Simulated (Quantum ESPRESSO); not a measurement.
# WO3 (P6/mmm) in Quantum ESPRESSO: a series of runs

One crystal, WO3, is run at these levels: LDA; tasks: single point, equation of state.

All numbers are computed with Quantum ESPRESSO 7.5; they aren't measurements. Logs are shortened: lines on timing, memory, paths and dates and some standing lists are left out, and cuts for length are marked.

## (1) The structure

Symmetry: P6/mmm, No. 191, hexagonal system. The conventional cell has a = 7.298 Å, b = 7.298 Å, c = 3.899 Å, α = 90.00°, β = 90.00°, γ = 120.00°. W (site symmetry mmm) is surrounded by 6 O at 1.89 to 1.95 Å. Around O (site symmetry mm2) lie 2 W at 1.89 Å. Around O (site symmetry mmm) lie 2 W at 1.95 Å.

## (2) Single point, LDA, 14.09 Å³/atom

Contents of pw.in:

```
&CONTROL
  calculation = 'scf'
  prefix = 'pwscf'
  outdir = './tmp'
  pseudo_dir = './pseudo'
  tprnfor = .true.
  tstress = .true.
  disk_io = 'nowf'
/
&SYSTEM
  ibrav = 0
  nat = 12
  ntyp = 2
  ecutwfc = 56
  ecutrho = 448
  nbnd = 62
  occupations = 'smearing'
  smearing = 'fd'
  degauss = 0.00367493
/
&ELECTRONS
  conv_thr = 2.4d-09
  electron_maxstep = 120
  mixing_beta = 0.5
/
ATOMIC_SPECIES
W    183.8400 w_lda_v1.2.uspp.F.UPF
O     15.9990 o_lda_v1.2.uspp.F.UPF
CELL_PARAMETERS angstrom
   7.1490194214    0.0000000000    0.0000000000
  -3.5745097107    6.1912324311    0.0000000000
   0.0000000000    0.0000000000    3.8194062379
ATOMIC_POSITIONS crystal
W      0.0000000000    0.5000000000    0.0000000000
W      0.5000000000    0.5000000000    0.0000000000
W      0.5000000000    0.0000000000    0.0000000000
O      0.4240000000    0.2120000000    0.0000000000
O      0.2120000000    0.7880000000    0.0000000000
O      0.7880000000    0.5760000000    0.0000000000
O      0.5760000000    0.7880000000    0.0000000000
O      0.7880000000    0.2120000000    0.0000000000
O      0.2120000000    0.4240000000    0.0000000000
O      0.0000000000    0.5000000000    0.5000000000
O      0.5000000000    0.5000000000    0.5000000000
O      0.5000000000    0.0000000000    0.5000000000
K_POINTS automatic
3 3 6 0 0 0
```

Potentials or basis: GBRV 1.5 LDA.

Started as:

```sh
> OMP_NUM_THREADS=1 mpirun -n 2 pw.x -nk 2 -in pw.in > pw.out
```

pw.out:

```text
This program is part of the open-source Quantum ESPRESSO suite
     for quantum simulation of materials; please cite
[... 13 lines left out ...]
     --------------------
     sticks:   dense  smooth     PW     G-vecs:    dense   smooth      PW
     Sum        5647    2815    805               182755    64601    9979

     Using Slab Decomposition

     bravais-lattice index     =            0
     lattice parameter (alat)  =      13.5097  a.u.
     unit-cell volume          =    1140.8171 (a.u.)^3
     number of atoms/cell      =           12
     number of atomic types    =            2
     number of electrons       =        96.00
     number of Kohn-Sham states=           62
     kinetic-energy cutoff     =      56.0000  Ry
     charge density cutoff     =     448.0000  Ry
     scf convergence threshold =      2.4E-09
     mixing beta               =       0.5000
     number of iterations used =            8  plain     mixing
     Exchange-correlation= SLA  PZ   NOGX NOGC
                           (   1   1   0   0   0   0   0)

     celldm(1)=  13.509689  celldm(2)=   0.000000  celldm(3)=   0.000000
     celldm(4)=   0.000000  celldm(5)=   0.000000  celldm(6)=   0.000000

     crystal axes: (cart. coord. in units of alat)
               a(1) = (   1.000000   0.000000   0.000000 )
               a(2) = (  -0.500000   0.866025   0.000000 )
               a(3) = (   0.000000   0.000000   0.534256 )

     reciprocal axes: (cart. coord. in units 2 pi/alat)
               b(1) = (  1.000000  0.577350 -0.000000 )
               b(2) = (  0.000000  1.154701  0.000000 )
               b(3) = (  0.000000 -0.000000  1.871762 )

     PseudoPot. # 1 for W  read from file:
     w_lda_v1.2.uspp.F.UPF
     Pseudo is Ultrasoft + core correction, Zval = 14.0
     Generated by new atomic code, or converted to UPF format
     Using radial grid of  923 points,  8 beta functions with:
                l(1) =   0
                l(2) =   0
                l(3) =   0
                l(4) =   1
                l(5) =   1
                l(6) =   2
                l(7) =   2
                l(8) =   3
     Q(r) pseudized with  6 coefficients,  rinner =    1.350   1.350   1.350
                                                       1.350   1.350   1.350
                                                       1.350

     PseudoPot. # 2 for O  read from file:
     o_lda_v1.2.uspp.F.UPF
     Pseudo is Ultrasoft + core correction, Zval =  6.0
     Generated by new atomic code, or converted to UPF format
     Using radial grid of  737 points,  5 beta functions with:
                l(1) =   0
[... 26 lines left out ...]
        11        O      tau(  11) = (   0.2500000   0.4330127   0.2671280  )
        12        O      tau(  12) = (   0.5000000   0.0000000   0.2671280  )

     number of k points=    12  Fermi-Dirac smearing, width (Ry)=  0.0037
                       cart. coord. in units 2pi/alat
        k(    1) = (   0.0000000   0.0000000   0.0000000), wk =   0.0370370
        k(    2) = (   0.0000000   0.0000000   0.3119603), wk =   0.0740741
        k(    3) = (   0.0000000   0.0000000   0.6239207), wk =   0.0740741
        k(    4) = (   0.0000000   0.0000000  -0.9358810), wk =   0.0370370
        k(    5) = (   0.0000000   0.3849002   0.0000000), wk =   0.2222222
        k(    6) = (   0.0000000   0.3849002   0.3119603), wk =   0.4444444
        k(    7) = (   0.0000000   0.3849002   0.6239207), wk =   0.4444444
        k(    8) = (   0.0000000   0.3849002  -0.9358810), wk =   0.2222222
        k(    9) = (   0.3333333   0.5773503   0.0000000), wk =   0.0740741
        k(   10) = (   0.3333333   0.5773503   0.3119603), wk =   0.1481481
        k(   11) = (   0.3333333   0.5773503   0.6239207), wk =   0.1481481
        k(   12) = (   0.3333333   0.5773503  -0.9358810), wk =   0.0740741

     Dense  grid:   182755 G-vectors     FFT dimensions: (  96,  96,  50)

     Smooth grid:    64601 G-vectors     FFT dimensions: (  72,  72,  36)

     Initial potential from superposition of free atoms

     starting charge      95.6992, renormalised to      96.0000

     negative rho (up, down):  1.803E-01 0.000E+00
     Starting wfcs are   75 randomized atomic wfcs

     Self-consistent Calculation

     iteration #  1     ecut=    56.00 Ry     beta= 0.50
     Davidson diagonalization with overlap
     ethr =  1.00E-02,  avg # of iterations =  2.8

     negative rho (up, down):  1.799E-01 0.000E+00
[... 103 lines left out ...]
     iteration # 13     ecut=    56.00 Ry     beta= 0.50
     Davidson diagonalization with overlap
     ethr =  1.37E-11,  avg # of iterations =  3.6

     negative rho (up, down):  1.881E-01 0.000E+00

     End of self-consistent calculation

          k = 0.0000 0.0000 0.0000 (  8075 PWs)   bands (ev):

   -69.0769 -69.0750 -69.0750 -33.5989 -33.5534 -33.5534 -33.4500 -33.4181
   -33.4181 -33.3246 -33.3129 -33.3129 -13.2266 -12.6562 -12.6562 -11.8990
   -11.8990 -11.8908 -10.8189 -10.7199 -10.7199  -2.1794  -1.9238  -1.9238
    -0.9178   1.1206   1.3671   1.3671   2.0328   2.3418   2.5243   2.5718
     2.5718   2.6445   2.6445   2.9214   2.9214   3.5929   3.5929   3.7289
     4.0247   4.0247   4.1197   4.1197   4.3296   4.4197   4.4792   4.4792
     6.0229   6.1492   6.1492   8.0942   8.0942   9.8522   9.9941   9.9941
    10.2266  11.9157  12.0829  12.0829  12.2202  14.4501
[... 113 lines left out ...]
   -69.0761 -69.0761 -69.0751 -33.5344 -33.5344 -33.5213 -33.4690 -33.4690
   -33.4433 -33.3854 -33.3854 -33.3790 -12.4545 -12.4545 -12.1016 -11.3664
   -11.2931 -11.2931 -10.4745 -10.4745 -10.4202  -1.5119  -1.4881  -1.4881
    -0.9322  -0.9322  -0.5070  -0.1196  -0.1196  -0.0247   0.3092   0.3092
     0.8840   0.8840   1.1654   1.6333   1.6333   1.7668   2.0039   4.0919
     4.0919   4.0937   4.0937   4.5024   4.5539   5.0874   5.1799   5.1799
     8.1269   9.7707   9.7707   9.8259   9.8259   9.9243  10.5431  10.6734
    10.6734  14.6370  14.6734  15.4517  15.4517  16.0144

     the Fermi energy is     5.7435 ev

!    total energy              =    -768.79818020 Ry
     estimated scf accuracy    <          4.3E-10 Ry
     smearing contrib. (-TS)   =      -0.00001832 Ry
     internal energy E=F+TS    =    -768.79816188 Ry

     The total energy is F=E-TS. E is the sum of the following terms:
     one-electron contribution =    -498.03822875 Ry
     hartree contribution      =     283.51531750 Ry
     xc contribution           =    -187.72173217 Ry
     ewald contribution        =    -366.55351845 Ry

     convergence has been achieved in  13 iterations

     negative rho (up, down):  1.881E-01 0.000E+00

     Forces acting on atoms (cartesian axes, Ry/au):

     atom    1 type  1   force =     0.00000000   -0.00000000   -0.00000000
     atom    2 type  1   force =     0.00000000    0.00000000    0.00000000
     atom    3 type  1   force =     0.00000000    0.00000000   -0.00000000
     atom    4 type  2   force =    -0.01712539   -0.00988735   -0.00000000
     atom    5 type  2   force =    -0.01712539    0.00988735    0.00000000
     atom    6 type  2   force =    -0.00000000    0.01977470   -0.00000000
     atom    7 type  2   force =     0.01712539    0.00988735    0.00000000
     atom    8 type  2   force =     0.01712539   -0.00988735   -0.00000000
     atom    9 type  2   force =    -0.00000000   -0.01977470   -0.00000000
     atom   10 type  2   force =    -0.00000000   -0.00000000    0.00000000
     atom   11 type  2   force =     0.00000000    0.00000000    0.00000000
     atom   12 type  2   force =     0.00000000    0.00000000    0.00000000

     Total force =     0.048438     Total SCF correction =     0.000018

     Computing stress (Cartesian axis) and pressure

     negative rho (up, down):  1.881E-01 0.000E+00
          total   stress  (Ry/bohr**3)                   (kbar)     P=      120.82
   0.00133171  -0.00000000  -0.00000000          195.90       -0.00       -0.00
   0.00000000   0.00133171   0.00000000            0.00      195.90        0.00
  -0.00000000   0.00000000  -0.00019951           -0.00        0.00      -29.35

=------------------------------------------------------------------------------=
   JOB DONE.
=------------------------------------------------------------------------------=
```

Run time: 1.9 min. Hardware: 2 MPI ranks of Intel Xeon 6975P-C (Granite Rapids), shared host; peak memory 1.5 GiB.

What came out:

| Quantity | Value |
| --- | --- |
| Free energy | -10460.0321 eV |
| Pressure | 12.1 GPa |
| Largest force | 0.508 eV/Å |
| Band gap on the k mesh | 0.60 eV, indirect (least direct gap 1.54 eV) |

Caveat: spin-orbit coupling is left out, which moves the levels of the heavy elements; an odd mesh through Γ misses points on the zone boundary, where band edges often lie.

## (3) Single point, LDA, 14.39 Å³/atom

Changes to pw.in since step 2:

```diff
@@ -29,5 +29,5 @@
 CELL_PARAMETERS angstrom
-   7.1490194214    0.0000000000    0.0000000000
-  -3.5745097107    6.1912324311    0.0000000000
-   0.0000000000    0.0000000000    3.8194062379
+   7.1993662874    0.0000000000    0.0000000000
+  -3.5996831437    6.2348340960    0.0000000000
+   0.0000000000    0.0000000000    3.8463043511
 ATOMIC_POSITIONS crystal
```

Potentials or basis: GBRV 1.5 LDA.

Started as:

```sh
> OMP_NUM_THREADS=1 mpirun -n 2 pw.x -nk 2 -in pw.in > pw.out
```

Wall time 1.8 min (2 MPI ranks of Intel Xeon 6975P-C (Granite Rapids), shared host); peak memory 1.5 GiB.

Results (log left out):

```
Free energy            : -10460.2411 eV
Pressure               : 6.3 GPa
Largest force          : 0.242 eV/Å
Band gap on the k mesh : 0.58 eV, indirect (least direct gap 1.50 eV)
```

Caveat: spin-orbit coupling is left out, which moves the levels of the heavy elements; an odd mesh through Γ misses points on the zone boundary, where band edges often lie.

## (4) Single point, LDA, 14.69 Å³/atom

Changes to pw.in since step 3:

```diff
@@ -29,5 +29,5 @@
 CELL_PARAMETERS angstrom
-   7.1993662874    0.0000000000    0.0000000000
-  -3.5996831437    6.2348340960    0.0000000000
-   0.0000000000    0.0000000000    3.8463043511
+   7.2490186584    0.0000000000    0.0000000000
+  -3.6245093292    6.2778343107    0.0000000000
+   0.0000000000    0.0000000000    3.8728314263
 ATOMIC_POSITIONS crystal
```

Started as:

```sh
> OMP_NUM_THREADS=1 mpirun -n 2 pw.x -nk 2 -in pw.in > pw.out
```

Wall time 1.8 min (2 MPI ranks of Intel Xeon 6975P-C (Granite Rapids), shared host); peak memory 1.6 GiB.

Results (log left out):

* Free energy: -10460.3262 eV
* Pressure: 1.0 GPa
* Band gap on the k mesh: 0.55 eV, indirect (least direct gap 1.46 eV)

Caveat: spin-orbit coupling is left out, which moves the levels of the heavy elements; an odd mesh through Γ misses points on the zone boundary, where band edges often lie.

## (5) Single point, LDA, 14.99 Å³/atom

Changes to pw.in since step 4:

```diff
@@ -29,5 +29,5 @@
 CELL_PARAMETERS angstrom
-   7.2490186584    0.0000000000    0.0000000000
-  -3.6245093292    6.2778343107    0.0000000000
-   0.0000000000    0.0000000000    3.8728314263
+   7.2980000000    0.0000000000    0.0000000000
+  -3.6490000000    6.3202533968    0.0000000000
+   0.0000000000    0.0000000000    3.8990000000
 ATOMIC_POSITIONS crystal
```

Started as:

```sh
> OMP_NUM_THREADS=1 mpirun -n 2 pw.x -nk 2 -in pw.in > pw.out
```

Wall time 1.9 min (2 MPI ranks of Intel Xeon 6975P-C (Granite Rapids), shared host); peak memory 1.6 GiB.

It converged, with:

```
Free energy            : -10460.3003 eV
Pressure               : -3.6 GPa
Largest force          : 0.226 eV/Å
Band gap on the k mesh : 0.52 eV, indirect (least direct gap 1.41 eV)
```

Caveat: spin-orbit coupling is left out, which moves the levels of the heavy elements; an odd mesh through Γ misses points on the zone boundary, where band edges often lie.

## (6) Single point, LDA, 15.29 Å³/atom

Changes to pw.in since step 5:

```diff
@@ -29,5 +29,5 @@
 CELL_PARAMETERS angstrom
-   7.2980000000    0.0000000000    0.0000000000
-  -3.6490000000    6.3202533968    0.0000000000
-   0.0000000000    0.0000000000    3.8990000000
+   7.3463325344    0.0000000000    0.0000000000
+  -3.6731662672    6.3621105994    0.0000000000
+   0.0000000000    0.0000000000    3.9248219446
 ATOMIC_POSITIONS crystal
```

Potentials or basis: GBRV 1.5 LDA.

Started as:

```sh
> OMP_NUM_THREADS=1 mpirun -n 2 pw.x -nk 2 -in pw.in > pw.out
```

Run time: 2 min. Hardware: 2 MPI ranks of Intel Xeon 6975P-C (Granite Rapids), shared host; peak memory 1.6 GiB.

Results (log left out):

```yaml
Free_energy: -10460.1756 eV
Pressure: -7.8 GPa
Largest_force: 0.430 eV/Å
Band_gap_on_the_k_mesh: 0.49 eV, indirect (least direct gap 1.36 eV)
```

Caveat: spin-orbit coupling is left out, which moves the levels of the heavy elements; an odd mesh through Γ misses points on the zone boundary, where band edges often lie.

## (7) Single point, LDA, 15.59 Å³/atom

Changes to pw.in since step 6:

```diff
@@ -29,5 +29,5 @@
 CELL_PARAMETERS angstrom
-   7.3463325344    0.0000000000    0.0000000000
-  -3.6731662672    6.3621105994    0.0000000000
-   0.0000000000    0.0000000000    3.9248219446
+   7.3940373291    0.0000000000    0.0000000000
+  -3.6970186645    6.4034241635    0.0000000000
+   0.0000000000    0.0000000000    3.9503085155
 ATOMIC_POSITIONS crystal
```

Started as:

```sh
> OMP_NUM_THREADS=1 mpirun -n 2 pw.x -nk 2 -in pw.in > pw.out
```

Wall time 1.8 min (2 MPI ranks of Intel Xeon 6975P-C (Granite Rapids), shared host); peak memory 1.7 GiB.

It converged, with:

- Free energy: -10459.9620 eV
- Pressure: -11.5 GPa
- Largest force: 0.616 eV/Å
- Band gap on the k mesh: 0.47 eV, indirect (least direct gap 1.32 eV)

Caveat: spin-orbit coupling is left out, which moves the levels of the heavy elements; an odd mesh through Γ misses points on the zone boundary, where band edges often lie.

## (8) Single point, LDA, 15.89 Å³/atom

Changes to pw.in since step 7:

```diff
@@ -29,5 +29,5 @@
 CELL_PARAMETERS angstrom
-   7.3940373291    0.0000000000    0.0000000000
-  -3.6970186645    6.4034241635    0.0000000000
-   0.0000000000    0.0000000000    3.9503085155
+   7.4411343780    0.0000000000    0.0000000000
+  -3.7205671890    6.4442114043    0.0000000000
+   0.0000000000    0.0000000000    3.9754703946
 ATOMIC_POSITIONS crystal
```

Started as:

```sh
> OMP_NUM_THREADS=1 mpirun -n 2 pw.x -nk 2 -in pw.in > pw.out
```

It took 2 min on 2 MPI ranks of Intel Xeon 6975P-C (Granite Rapids), shared host; peak memory 1.7 GiB.

Results (log left out):

| Quantity | Value |
| --- | --- |
| Free energy | -10459.6697 eV |
| Pressure | -14.8 GPa |
| Largest force | 0.787 eV/Å |
| Band gap on the k mesh | 0.44 eV, indirect (least direct gap 1.27 eV) |

Caveat: spin-orbit coupling is left out, which moves the levels of the heavy elements; an odd mesh through Γ misses points on the zone boundary, where band edges often lie.

## (9) Equation of state, LDA

Potentials or basis: GBRV 1.5 LDA.

This step only gathers the single runs of the series.

What came out:

| Quantity | Value |
| --- | --- |
| Equilibrium volume | 14.76 Å³/atom |
| Bulk modulus at fixed shape and positions | 236 GPa |
| Pressure derivative of the bulk modulus | 4.5 |

Energy against volume, from the lowest point:
| volume (Å³/atom) | energy (meV/atom) |
| --- | --- |
| 14.088 | 24.51 |
| 14.387 | 7.09 |
| 14.687 | 0.00 |
| 14.987 | 2.16 |
| 15.287 | 12.55 |
| 15.586 | 30.35 |
| 15.886 | 54.71 |

Caveat: the cell was scaled at fixed shape and fractional positions, which overstates the stiffness of a crystal with free parameters, most of all of layers and chains. The run has no spin-orbit coupling, so splittings on W are missing.
